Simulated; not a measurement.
**CaCuGe: what symmetry allows forces and stress to be**

```xyz
3
Lattice="3.9142 -0.0088 0.0000 -0.0048 2.1324 3.7533 0.0048 -2.1324 3.7533" Properties=species:S:1:pos:R:3 pbc="T T T"
Ca    0.0000    0.0000    7.4623
Cu    1.9571   -0.0044    2.5308
Ge    1.9571   -0.0044    5.0198
```

Computed with DFT PBE, scalar-relativistic, plane waves, PAW.

Plane waves to 420 eV, a k mesh through Γ of 12×12×12 on the computed 3-atom cell and Gaussian smearing (0.10 eV); no spin polarisation.

This distorted cell has space group C2, with 2 operations.

Q: Without a calculation: in which directions can each atom feel a force?

A: A force must be left unchanged by every operation that keeps its atom in place, so it lies in the space that those operations leave fixed. Atoms that the group maps onto each other feel forces of one size.
```csv
atom,site symmetry,operations at the site,equivalent to atom,allowed force (Cartesian)
Ca1,2,2,1,"along (0.00, 0.00, 1.00)"
Cu2,2,2,2,"along (0.00, 0.00, 1.00)"
Ge3,2,2,3,"along (0.00, 0.00, 1.00)"
```

That leaves 3 independent force components of 9, tied by 1 condition that the forces sum to zero, so 2 remain. A relaxation in this cell that keeps the symmetry moves the atoms in these directions alone.

Q: And the stress tensor?

A: It must be invariant under the point group, which leaves 4 independent components: yz, xz vanish.

Q: Do the computed values obey this?

A: Yes. Forces (eV/Å):
```
Ca1  0.000  0.000  0.179
Cu2  0.000  0.000 -0.075
Ge3  0.000  0.000 -0.104
```

Stress (GPa, compression positive, xx yy zz yz xz xy): -1.48 -0.30 -1.41 0.00 0.00 0.15. The program imposes the same operations on density, forces and stress, so this confirms the analysis and is no independent test of the calculation.

Run time: the PBE single point behind this (3 atoms in its input) took 70 s (wall time) on one thread (processor not recorded). Command: `dft run input.yaml --threads 1 --pin off --max-ram 1331MiB --backend cpu --events-out ev --progress --plain --runs-dir out`. The program was a development build.
